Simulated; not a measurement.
**Spin-resolved density of states of GdGe (Cmcm)**

```xyz
4
Lattice="2.1467 -5.4359 0.0000 2.1467 5.4359 0.0000 0.0000 0.0000 4.0018" Properties=species:S:1:pos:R:3 pbc="T T T"
Gd    2.1467    3.9043    3.0014
Gd    2.1467   -3.9043    1.0005
Ge    2.1467    0.8746    3.0014
Ge    2.1467   -0.8746    1.0005
```

The source of the geometry is a structure from the Materials Project; atoms and cell stay fixed.

Settings: PBE, 6×6×6 k mesh, Fermi–Dirac smearing of 0.03 eV. LAPW is all-electron LAPW. Site moments are integrated in spheres about the atoms. Start moments (μB): Gd1 7, Gd2 7. DFT+U (Dudarev's form): U = 4.0 eV on Gd f.

**Question.** Give the density of states by spin, smoothed by a Gaussian of 0.15 eV.

**Answer.** 
| E − E_F (eV) | majority (states/eV/cell) | minority (states/eV/cell) |
| --- | --- | --- |
| -7.00 | 35.21 | 0.81 |
| -6.60 | 2.02 | 0.42 |
| -6.20 | 0.21 | 0.07 |
| -5.80 | 0.00 | 0.00 |
| -5.40 | 0.00 | 0.00 |
| -5.00 | 0.00 | 0.00 |
| -4.60 | 0.15 | 0.01 |
| -4.20 | 0.55 | 0.21 |
| -3.80 | 1.03 | 0.69 |
| -3.40 | 1.08 | 1.17 |
| -3.00 | 1.21 | 1.15 |
| -2.60 | 1.21 | 1.17 |
| -2.20 | 2.06 | 1.54 |
| -1.80 | 1.76 | 2.11 |
| -1.40 | 0.87 | 1.13 |
| -1.00 | 1.17 | 0.54 |
| -0.60 | 1.40 | 0.66 |
| -0.20 | 1.15 | 1.32 |
| 0.20 | 0.86 | 1.50 |
| 0.60 | 0.65 | 0.95 |
| 1.00 | 0.92 | 1.04 |
| 1.40 | 1.21 | 1.53 |
| 1.80 | 1.80 | 4.56 |
| 2.20 | 2.28 | 24.69 |
| 2.60 | 1.73 | 6.55 |
| 3.00 | 2.11 | 2.80 |
| 3.40 | 2.31 | 2.44 |
| 3.80 | 1.71 | 1.60 |
| 4.20 | 1.73 | 2.77 |
Site moments (μB): Gd1 7.19, Gd2 7.19, Ge3 -0.03, Ge4 -0.03. Cell moment 14.75 μB.

Löwdin populations of d and f shells (filled inner shells left out):

```json
{"shell": "Gd1 5d", "up": "1.37", "down": "0.95"}
{"shell": "Gd1 4f", "up": "6.99", "down": "0.02"}
{"shell": "Gd2 5d", "up": "1.37", "down": "0.95"}
{"shell": "Gd2 4f", "up": "6.99", "down": "0.02"}
```

Further occupied bands lie below the window, the nearest with its top at -7.0 eV.

Spin–orbit coupling is left out although heavy atoms are present. With open f shells a run can end in a state that isn't the lowest. These are results for the start and cell typed. The real compound can order otherwise, in a larger cell, or not at all, since semilocal functionals without spin fluctuations often overstate magnetism; near a collapse of the moment, mesh and smearing move it by tens of per cent.

The run behind this (4 atoms in its input) took 2.1 min (wall time) on 2 threads of Arm Neoverse V1, with a peak memory of 1.4 GiB. Command: `dft run input.yaml --threads 2 --pin off --max-ram 6144MiB --backend cpu --events-out ev --progress --plain --runs-dir out`. The host was shared with other jobs. The program was a development build.
